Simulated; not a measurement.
# How far is PAW off for CoS?

```
Co S
1.0
     3.34663    0.00000    0.00000
    -1.67331    2.89827    0.00000
     0.00000    0.00000    5.13878
Co S
2 2
Direct
  0.00000 0.00000 0.50000
  0.00000 0.00000 0.00000
  0.66667 0.33333 0.75000
  0.33333 0.66667 0.25000
```

Atoms are numbered in the order listed.

Conventional cell: a = 3.347 Å, b = 3.347 Å, c = 5.139 Å, α = 90.00°, β = 90.00°, γ = 120.00°. Co (atom 1) has 6 S at 2.32 Å and 2 Co at 2.57 Å as nearest neighbours. S (atom 3) is surrounded by 6 Co at 2.32 Å.

The cell is the one relaxed in the Materials Project (mp-1274), not relaxed further here; entries there can be hypothetical.

Spin polarisation is left out, and whether a magnetic state lies lower isn't shown here.

All numbers are computed: DFT, r2SCAN, PAW with the program's default frozen-core files, scalar-relativistic; DFT, r2SCAN, all-electron LAPW, scalar-relativistic.

For PAW: a Γ-centred 14×14×8 k mesh, Fermi–Dirac smearing of 0.08 eV, cutoff 500 eV, no spin polarisation; the PAW files were made with PBE, and the program remakes their frozen cores for this functional. LAPW targets a basis error of 1 meV/atom. The runs share mesh, smearing and spin set-up. Plane-wave (PAW) pressures include the program's estimate of the Pulay term.

Stress and pressure are positive in compression.

Levels count from the Fermi level.

PAW results:

```csv
quantity,PAW
pressure (GPa),-1.74
stress xx (GPa),-3.22
stress zz (GPa),1.23
highest filled level at A (eV),-1.389
lowest empty level at A (eV),1.178
highest filled level at L (eV),-1.293
lowest empty level at L (eV),0.203
highest filled level at H (eV),-0.670
lowest empty level at H (eV),2.203
```

Problem. What does full-potential LAPW give for the same quantities?

Solution. 
```csv
quantity,LAPW
pressure (GPa),-1.84
stress xx (GPa),-3.34
stress zz (GPa),1.17
highest filled level at A (eV),-1.388
lowest empty level at A (eV),1.178
highest filled level at L (eV),-1.292
lowest empty level at L (eV),0.204
highest filled level at H (eV),-0.669
lowest empty level at H (eV),2.203
```

Of two timed runs behind this (inputs of 4 atoms), the shorter needed 46 s of wall time and the longer 83 s, on one thread (processor not recorded). The program was a development build.
